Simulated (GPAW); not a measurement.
# HfS2 (P-3m1) in GPAW: a series of runs

The runs below take HfS2 through equation of state, band structure, with LDA, TASK.

Everything below comes from runs of GPAW 26.7.0. Logs are shortened: lines on timing, memory, paths and dates and some standing lists are left out, and cuts for length are marked. The log counts tension as positive stress, the text compression.

**What was measured.**

From “Stress-Tuned Optical Transitions in Layered 1T-MX2 (M=Hf, Zr, Sn; X=S, Se) Crystals”, 2022, pmc:9565717, for a bulk crystal of HfS2: band gap 1.96 eV (indirect).

The results are compared with them further down.

## 1. The structure

It takes space group P-3m1 (No. 164, trigonal). The conventional cell has a = 3.640 Å, b = 3.640 Å, c = 6.056 Å, α = 90.00°, β = 90.00°, γ = 120.00°. Around Hf (site symmetry -3m) lie 6 S at 2.54 Å. S (site symmetry 3m) is surrounded by 3 Hf at 2.54 Å.

The cell is a database's computed one.

## 2. Equation of state, LDA

File run.py:

```python
from ase.eos import EquationOfState
from ase.io import Trajectory, read
from ase.units import GPa
from gpaw import GPAW, PW, setup_paths

setup_paths.insert(0, '.')

atoms = read('POSCAR')

traj = Trajectory('eos.traj', 'w')
volumes, energies = [], []
for x in [0.94, 0.96, 0.98, 1.0, 1.02, 1.04, 1.06]:
    a = atoms.copy()
    a.set_cell(atoms.cell * x**(1 / 3), scale_atoms=True)
    calc = GPAW(mode=PW(600),
                xc='LDA',
                kpts={'size': (6, 6, 3), 'gamma': True},
                occupations={'name': 'fermi-dirac', 'width': 0.05},
                setups={'Hf': 'jth', 'S': 'jth'},
                nbands=-12,
                convergence={'density': 1e-05, 'energy': 1e-05},
                maxiter=150,
                txt=f'eos-{x:.2f}.txt')
    a.calc = calc
    energies.append(a.get_potential_energy(force_consistent=True))
    volumes.append(a.get_volume())
    p = -a.get_stress()[:3].mean() / GPa
    calc.write(f'eos-{x:.2f}.gpw')
    traj.write(a)
    print(f'{x:.2f} {volumes[-1]:10.4f} A^3 {energies[-1]:14.6f} eV {p:9.3f} GPa', flush=True)

v0, e0, B = EquationOfState(volumes, energies, eos='birchmurnaghan').fit()
print(f'V0 = {v0:.4f} A^3, E0 = {e0:.6f} eV, B0 = {B / GPa:.2f} GPa')
```

File POSCAR:

```
HfS2
1.0
    3.6396641800      0.0000000000      0.0000000000
   -1.8198320900      3.1520416411      0.0000000000
    0.0000000000      0.0000000000      6.0555624700
Hf S
1 2
Direct
    0.0000000000      0.0000000000      0.0000000000
    0.3333333333      0.6666666667      0.2360479500
    0.6666666667      0.3333333333      0.7639520500
```

Potentials or basis: JTH PAW 2.0, LDA, pw.

Command:

```console
$ OMP_NUM_THREADS=1 python run.py
```

Standard output:

```text
__  _  _
 | _ |_)|_||  |
 |__||  | ||/\| - 26.7.0

Input parameters:
  mode=PW(ecut=600.0),
  convergence={'density': 1e-05, 'energy': 1e-05},
  kpts=MonkhorstPack(size=(6, 6, 3), gamma=True),
  maxiter=150,
  nbands=-12,
  occupations=Occupations(name='fermi-dirac', width=0.05),
  setups={'Hf': 'jth', 'S': 'jth'},
  xc=XC(name='LDA')

Diagonalizing LCAO Hamiltonian
Converting LCAO to pw mode

            S

         S

       Hf

Atoms  # Å, Bohr magnetons
|   | symbol |         x |        y |        z |    initial magnetic moments |
|---|--------|-----------|----------|----------|-----------------------------|
| 0 |     Hf |  0.000000 | 0.000000 | 0.000000 | ( 0.0000,  0.0000,  0.0000) |
| 1 |      S | -0.000000 | 2.058464 | 1.400223 | ( 0.0000,  0.0000,  0.0000) |
| 2 |      S |  1.782682 | 1.029232 | 4.531721 | ( 0.0000,  0.0000,  0.0000) |

Unit cell  # Å
| periodic |         x |        y |        z |  lengths |     angles |
|----------|-----------|----------|----------|----------|------------|
|      yes |  3.565364 | 0.000000 | 0.000000 | 3.565364 |  90.000000 |
|      yes | -1.782682 | 3.087696 | 0.000000 | 3.565364 |  90.000000 |
|      yes |  0.000000 | 0.000000 | 5.931945 | 5.931945 | 120.000000 |

Number of symmetries: 12
Symmetry operations  # r_c * U_cc + t_c -> r_c
|    | kind |            matrix            |
|----|------|------------------------------|
|  0 |  σ   |  1, 1, 0,  0,-1, 0,  0, 0, 1 |
|  1 |  S6  |  1, 1, 0, -1, 0, 0,  0, 0,-1 |
|  2 |  E   |  1, 0, 0,  0, 1, 0,  0, 0, 1 |
|  3 |  C2  |  1, 0, 0, -1,-1, 0,  0, 0,-1 |
|  4 |  C2  |  0, 1, 0,  1, 0, 0,  0, 0,-1 |
|  5 |  C3  |  0, 1, 0, -1,-1, 0,  0, 0, 1 |
|  6 |  S6  |  0,-1, 0,  1, 1, 0,  0, 0,-1 |
|  7 |  σ   |  0,-1, 0, -1, 0, 0,  0, 0, 1 |
|  8 |  σ   | -1, 0, 0,  1, 1, 0,  0, 0, 1 |
|  9 |  i   | -1, 0, 0,  0,-1, 0,  0, 0,-1 |
| 10 |  C3  | -1,-1, 0,  1, 0, 0,  0, 0, 1 |
| 11 |  C2  | -1,-1, 0,  0, 1, 0,  0, 0,-1 |

BZ-sampling:
  Number of BZ points: 108
  Number of IBZ points: 17

  Monkhorst-Pack size: [6, 6, 3]
  Monkhorst-Pack shift: [0.08333333333333333, 0.08333333333333333, 0.0]

K-points  # in reciprocal-cell coordinates
|     |                                coordinates |     weight |
|-----|--------------------------------------------|------------|
|   0 | (  0.00000000,   0.00000000,   0.00000000) | 0.00925926 |
|   1 | (  0.00000000,   0.00000000,   0.33333333) | 0.01851852 |
|   2 | (  0.16666667,   0.00000000,  -0.33333333) | 0.05555556 |
|   3 | (  0.16666667,   0.00000000,   0.00000000) | 0.05555556 |
|   4 | (  0.16666667,   0.00000000,   0.33333333) | 0.05555556 |
|   5 | (  0.33333333,  -0.16666667,   0.00000000) | 0.05555556 |
|   6 | (  0.33333333,  -0.16666667,   0.33333333) | 0.11111111 |
|   7 | (  0.33333333,   0.00000000,  -0.33333333) | 0.05555556 |
|   8 | (  0.33333333,   0.00000000,   0.00000000) | 0.05555556 |
|   9 | (  0.33333333,   0.00000000,   0.33333333) | 0.05555556 |
| ... |                                            |            |
|  16 | (  0.50000000,   0.50000000,   0.33333333) | 0.05555556 |

Plane wave coefficients: 2208
Cutoff: 600.0 eV

Spin-components: 1 (collinear spins)
Bands:           24
Projectors:      14
Spin-degeneracy: 2
Datatype:        complex128

Parallelization:
  kpt:    1
  domain: 1
  band:   1

Density:
  Valence electrons: 24.0
  Components: 1
  Grid points: [21 21 35]
  Charge: 0.0  # |e|

Potential:
  Grid points: [21 21 35]

species:
  Hf:
    name:    Hafnium
    Z:       72.0
    valence: 12
    core:    60
    charge:  0.0  # [|e|]
    compensation charges:
      type: sinc
      rc: 1.28  # [Å]
      lmax: 2
    cutoffs:
      filter: 1.28  # [Å]
      core: 4.10  # [Å]
    projectors
    | kind |    occ | energy [eV] | rcut [Å] |
    |------|--------|-------------|----------|
    |   5s |  2.000 |     -67.175 |    1.168 |
    |   6s |  2.000 |      -5.261 |    1.168 |
    |   5p |  6.000 |     -35.715 |    1.276 |
    |   6p |  0.000 |      -1.465 |    1.276 |
    |   5d |  2.000 |      -2.870 |    1.168 |
    |    d |        |       4.082 |    1.168 |

    Using partial waves for Hf as LCAO basis

  S:
    name:    Sulfur
    Z:       16.0
    valence: 6
    core:    10
    charge:  0.0  # [|e|]
    compensation charges:
      type: sinc
      rc: 0.74  # [Å]
      lmax: 2
    cutoffs:
      filter: 1.01  # [Å]
      core: 1.67  # [Å]
    projectors
    | kind |    occ | energy [eV] | rcut [Å] |
    |------|--------|-------------|----------|
    |   3s |  2.000 |     -17.281 |    1.007 |
    |    s |        |      54.423 |    1.007 |
    |   3p |  4.000 |      -7.107 |    1.007 |
    |    p |        |       6.803 |    1.007 |

    Using partial waves for S as LCAO basis

Reference energy: -431704.955598  # eV

eigensolver:
  PPCG
  Converge bands: occupied
  niter=2

density mixing:
  MSR1-Mixer
  Pratt-step length: 0.05
  Maximum mixing coefficient: 0.75
  Old densities: 10
  SVD Regularization: 0.005
  Good broyden scale: 1.0
  Trust region scale: 1.0
  Backstep threshold: 4.0
  History deletion threshold: 6.0
  Fourier metric: weight=20.0, sigma=0.015

occupation numbers:
  Fermi-Dirac:
    width: 0.0500  # eV

poisson solver:
  ecut: 4800.0  # eV

xc functional:
  name: None

convergence criteria:
- Maximum integral of absolute [dens]ity change: 1e-05 electrons / valence electron
- Maximum [total energy] change in last 3 cyles: 1e-05 eV / valence electron
- Maximum integral of absolute [eigenst]ate change: 4e-08 eV^2 / valence electron
maximum number of iterations: 150

SCF iterations
|iter     | |      energy | eigst |  dens |
|---------|-|-------------|-------|-------|
|iter:   1| |  -22.599345 | -0.03 |       |
|iter:   2| |  -22.466758 | -1.16 | -1.03 |
|iter:   3| |  -21.874406 | -1.10 | -1.07 |
|iter:   4| |  -21.774411 | -1.98 | -1.49 |
|iter:   5| |  -21.759644 | -3.06 | -1.81 |
|iter:   6| |  -21.757012 | -3.61 | -2.09 |
|iter:   7| |  -21.756996 | -5.06 | -3.15 |
|iter:   8| |  -21.756995c| -6.54 | -3.67 |
|iter:   9| |  -21.756995c| -7.91c| -4.47 |
|iter:  10| |  -21.756995c| -8.62c| -5.23c|

Converged in 10 steps
Energy contributions relative to reference atoms: (reference = -431704.955598)

Energy contributions:
  Kinetic:          34.300164
  Coulomb:         -34.745999
  Zero:             -0.036627
  External:          0.000000
  Xc:              -21.274531
  Entropy:          -0.000004
  Spinorbit:         0.000000
  ----------------------------
  Free energy:     -21.756997
  Extrapolated:    -21.756995

dipole moment: (-12.969789, -22.464334, -43.157482)  # |e|*Ang

Fermi level: 3.940
Eigenvalues  # (at kpt = [0.000, 0.000, 0.000])
| band index |      eig [eV] | occ [0-2] |
|------------|---------------|-----------|
|          0 |       -58.364 |     2.000 |
|        ... |               |           |
|          4 |        -9.883 |     2.000 |
|          5 |        -7.975 |     2.000 |
|          6 |        -1.504 |     2.000 |
|          7 |         0.439 |     2.000 |
|          8 |         0.439 |     2.000 |
|          9 |         3.341 |     2.000 |
[... 8 lines left out ...]
|         18 |         9.251 |     0.000 |
|         19 |        13.043 |     0.000 |
|        ... |               |           |
|         23 |        17.903 |     0.000 |

Gap: 1.034 eV
Transition (v -> c):
  (s=0, k=0, n=11, [0.00, 0.00, 0.00]) -> (s=0, k=16, n=12, [0.50, 0.50, 0.33])
Direct/indirect transitions are different
Direct gap: 1.770 eV
Transition at: (s=0, k=7, n=11, [0.33, 0.00, -0.33])

Stress tensor  # eV/Ang^3
|         x |         y |         z |
|-----------|-----------|-----------|
| -0.007581 |  0.000000 |  0.000000 |
|  0.000000 | -0.007581 | -0.000000 |
|  0.000000 | -0.000000 | -0.010354 |

# Writing to eos-0.94.gpw (mode='')
```

It took 1.9 min on 1 thread of Intel Xeon Platinum 8375C at 2.90GHz (Ice Lake), shared host; peak memory 0.23 GiB.

Results:

```
Equilibrium volume                        : 22.09 Å³/atom
Bulk modulus at fixed shape and positions : 104 GPa
Pressure derivative of the bulk modulus   : 4.2 (rough: it moves with the points fitted)
```

Energy against volume, from the lowest point:
```csv
volume (Å³/atom),energy (meV/atom)
21.768,1.47
22.231,0.00
22.694,5.06
23.157,15.42
23.620,30.47
24.084,50.16
24.547,73.89
```

Caveat: the program truncates these outside data sets; the cell was scaled at fixed shape and fractional positions, which overstates the stiffness of a crystal with free parameters, most of all of layers and chains. The run has no spin-orbit coupling, so splittings on Hf are missing.

## 3. Band structure, LDA, spin-orbit coupling, no magnetisation

File run.py:

```python
import numpy as np
from ase.dft.bandgap import bandgap
from ase.io import read, write
from ase.units import GPa
from gpaw import GPAW, PW
from gpaw.spinorbit import soc_eigenstates

atoms = read('HfS2.cif')

calc = GPAW(mode=PW(600),
            xc='LDA',
            kpts={'size': (6, 6, 3), 'gamma': True},
            occupations={'name': 'fermi-dirac', 'width': 0.05},
            nbands=24,
            convergence={'density': 1e-05, 'energy': 1e-05},
            maxiter=150,
            txt='gpaw.txt')
atoms.calc = calc
energy = atoms.get_potential_energy()
forces = atoms.get_forces()
stress = atoms.get_stress()
calc.write('gs.gpw')
write('result.traj', atoms)
print(f'Energy: {energy:.6f} eV')
print('Forces (eV/A):')
print(forces.round(4))
print('Stress (GPa):', (stress / GPa).round(3))
print('Fermi level:', round(calc.get_fermi_level(), 4), 'eV')
print(f'Gap: {bandgap(calc)[0]:.4f} eV, direct: {bandgap(calc, direct=True)[0]:.4f} eV')

path = atoms.cell.bandpath('GMKGALHA,LM,KH', npoints=60, eps=1e-4)
bs_calc = calc.fixed_density(kpts=path, symmetry='off', nbands=38,
                             convergence={'bands': 'CBM+6.0', 'eigenstates': 1e-6}, txt='bands.txt')
bs = bs_calc.band_structure()
bs.write('bs.json')
print(f'Gap on the path: {bandgap(bs_calc)[0]:.4f} eV')

soc = soc_eigenstates(bs_calc, theta=90, phi=45)
np.savetxt('soc_bands.dat', soc.eigenvalues(), fmt='%.4f')
mesh = soc_eigenstates('gs.gpw', theta=90, phi=45)
np.savetxt('soc_mesh.dat', mesh.eigenvalues(), fmt='%.4f')
print('Fermi level with spin-orbit coupling:', round(mesh.fermi_level, 4), 'eV')
```

File HfS2.cif:

```cif
data_HfS2
_cell_length_a 3.63966418
_cell_length_b 3.63966418
_cell_length_c 6.05556247
_cell_angle_alpha 90.00000000
_cell_angle_beta 90.00000000
_cell_angle_gamma 120.00000000
_space_group_name_H-M_alt 'P1'
_space_group_name_Hall 'P 1'
_space_group_IT_number 1
loop_
_space_group_symop_operation_xyz
'x,y,z'
loop_
_atom_site_label
_atom_site_type_symbol
_atom_site_symmetry_multiplicity
_atom_site_Wyckoff_symbol
_atom_site_fract_x
_atom_site_fract_y
_atom_site_fract_z
_atom_site_occupancy
Hf1 Hf 1 a 0.0000000000 0.0000000000 0.0000000000 1
S1 S 1 a 0.3333333333 0.6666666667 0.2360479500 1
S2 S 1 a 0.6666666667 0.3333333333 0.7639520500 1
```

Potentials or basis: the program's PAW data sets (release 1.2.1) made for this functional, pw.

Command:

```console
$ OMP_NUM_THREADS=1 python run.py
```

It took 34 s on 1 thread of Intel Xeon 6975P-C (Granite Rapids), shared host; peak memory 0.34 GiB.

It converged, with:

```yaml
Free_energy: -22.3973 eV
Pressure: -3.9 GPa
Largest_force: 0.214 eV/Å
Band_gap_on_the_k_mesh: 1.01 eV, indirect (least direct gap 1.73 eV)
Band_gap_along_the_path: 0.96 eV, indirect (least direct gap 1.73 eV)
```

Forces in eV/Å, atoms in the order of the input:
```
Hf   0.000  0.000  0.000
S    0.000  0.000 -0.214
S    0.000  0.000  0.214
```

Stress tensor (GPa, compression positive):
```
-4.36  0.00  0.00
 0.00 -4.36  0.00
 0.00  0.00 -2.84
```

Levels at the corners of the path, in eV from the valence-band top:
```tsv
point	band 21	band 22	band 23	band 24	band 25	band 26	band 27	band 28
Γ	-0.06	-0.06	0.00	0.00	1.73	1.73	1.78	1.78
M	-1.84	-1.84	-1.24	-1.24	1.11	1.11	3.64	3.64
K	-2.08	-2.08	-1.63	-1.63	2.35	2.35	3.39	3.39
Γ	-0.06	-0.06	0.00	0.00	1.73	1.73	1.78	1.78
A	-0.26	-0.26	-0.10	-0.10	1.72	1.72	1.75	1.75
L	-1.18	-1.18	-0.86	-0.86	0.96	0.96	3.66	3.66
H	-1.83	-1.83	-1.82	-1.82	2.50	2.50	3.10	3.10
A	-0.26	-0.26	-0.10	-0.10	1.72	1.72	1.75	1.75
L	-1.18	-1.18	-0.86	-0.86	0.96	0.96	3.66	3.66
M	-1.84	-1.84	-1.24	-1.24	1.11	1.11	3.64	3.64
K	-2.08	-2.08	-1.63	-1.63	2.35	2.35	3.39	3.39
H	-1.83	-1.83	-1.82	-1.82	2.50	2.50	3.10	3.10
```

Caveat: spin-orbit coupling was added after a scalar SCF, so levels and gaps hold it while energy, forces, pressure and moments don't; this program's spin-orbit splittings come out too wide for heavy elements.

(Continued in part 2 of 2.)
